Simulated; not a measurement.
Zn on a Ga site in GaP

All numbers are calculated (PBEsol, collinear spin where a state has unpaired electrons to hold, no spin-orbit coupling; PAW set soft_2, 420 eV, k-mesh 2×2×2 shifted by half a step), not measured.

The relaxed host crystal (Kohn–Sham gap 1.45 eV over the whole zone):

```yaml
crystal:
  lattice:
    - [0.00000, 2.71922, 2.71922]
    - [2.71922, 0.00000, 2.71922]
    - [2.71922, 2.71922, 0.00000]
  atoms:
    - { symbol: Ga, position: [0.00000, 0.00000, 0.00000] }
    - { symbol: P, position: [0.25000, 0.25000, 0.25000] }
```

Supercell of 32 atoms, rows of the matrix [[1,-3,1],[1,1,-3],[1,1,1]] times the cell vectors; Zn on a Ga site at (0.000, 0.000, 0.000) in fractions of the cell above. Atoms are relaxed at the host's cell; charged cells sit in a uniform background.

Problem. How does the lattice relax around the defect, and where do the electrons go?

Solution. Distances from the Zn atom (Å), by shell of the perfect crystal:

```
shell  perfect crystal  charge 0  charge -1
  4 P             2.35      2.35       2.34
```

| charge | moment of the cell (μB) | moment on Zn (μB) | gap of the cell on the mesh (eV) | carriers |
| --- | --- | --- | --- | --- |
| 0 | 0.48 | 0.02 | 0.00 | in a band of the host or near its edge |
| -1 | 0.00 | 0.00 | 1.97 | none in the bands |

On this mesh the host's own supercell has a gap of 2.18 eV.

At charge 0 a carrier lies in a band of the host or at its edge (levels aligned by the semicore states), so it isn't shown to be bound to the defect (semilocal functionals spread carriers too far and can miss a bound one), and no level is taken from that state.

No formation energy is given for the neutral state, since the neutral cell holds a carrier in a band.

No transition between neighbouring charges can be given. At the valence band top the charges 0 and -1 tie once band filling is counted. Lowest charge for a Fermi level at mid gap: -1, at the conduction band bottom: -1 (among the charges 0, -1). With the Fermi level at the valence band top the state -1 costs 1.03 eV, and 0.30 eV with the Fermi level at mid gap, which lies 0.73 eV above the valence band top; atoms are taken from and to the elements' standard states.

Relaxed cell at charge -1:

```
GaP Zn_Ga charge -1
1.0
    -5.4384    5.4384   -5.4384
    -5.4384   -5.4384    5.4384
     5.4384    5.4384    5.4384
Zn Ga P
1 15 16
Direct
  0.2500 0.2500 0.5000
  0.0032 0.5016 0.5000
  0.0032 0.2500 0.7516
  0.7500 0.7500 0.5000
  0.7485 0.4968 0.7468
  0.7500 0.2500 0.0000
  0.5016 0.0032 0.5000
  0.4968 0.7485 0.7468
  0.4968 0.4968 0.9985
  0.5016 0.2500 0.2532
  0.2500 0.0032 0.7516
  0.2500 0.7500 0.0000
  0.2500 0.5016 0.2532
  0.9984 0.9984 0.0015
  0.9984 0.7515 0.2484
  0.7515 0.9984 0.2484
  0.0018 0.0018 0.2518
  0.7510 0.2500 0.2502
  0.7510 0.0002 0.5000
  0.4998 0.4998 0.2508
  0.4982 0.2500 0.5000
  0.4998 0.0008 0.7498
  0.2500 0.7510 0.2502
  0.2500 0.4982 0.5000
  0.2500 0.2500 0.7482
  0.2500 0.0002 0.0010
  0.0002 0.7510 0.5000
  0.0008 0.4998 0.7498
  0.0002 0.2500 0.0010
  0.7490 0.7490 0.7492
  0.7490 0.4992 0.9990
  0.4992 0.7490 0.9990
```

Caveats: semilocal functionals make gaps too small, which shifts levels too; small supercell, so energies and levels can be off by tenths of an eV; the atoms kept the symmetry of the start, so a distorted state could lie lower; the program doubts the potential alignment, as is usual in cells this small.

Cost: 6 of the runs behind this took 1.1 to 35 s of wall time each (median 6 s), on 8 threads of Arm Neoverse V1. Of these: PBEsol cell relaxation (2 atoms), 1.4 s; PBEsol phonon run, 5.2 s; PBEsol single point (32 atoms), 6.7 s; PBEsol relaxation (2 runs, 32 atoms), 19 to 35 s each. Launch command: `dft run input.yaml --threads 8 --pin off --max-ram 16384MiB --backend cpu --events-out ev --progress --plain --runs-dir out`. This isn't a like-for-like benchmark. The machines were shared with other jobs. The program was a development build.
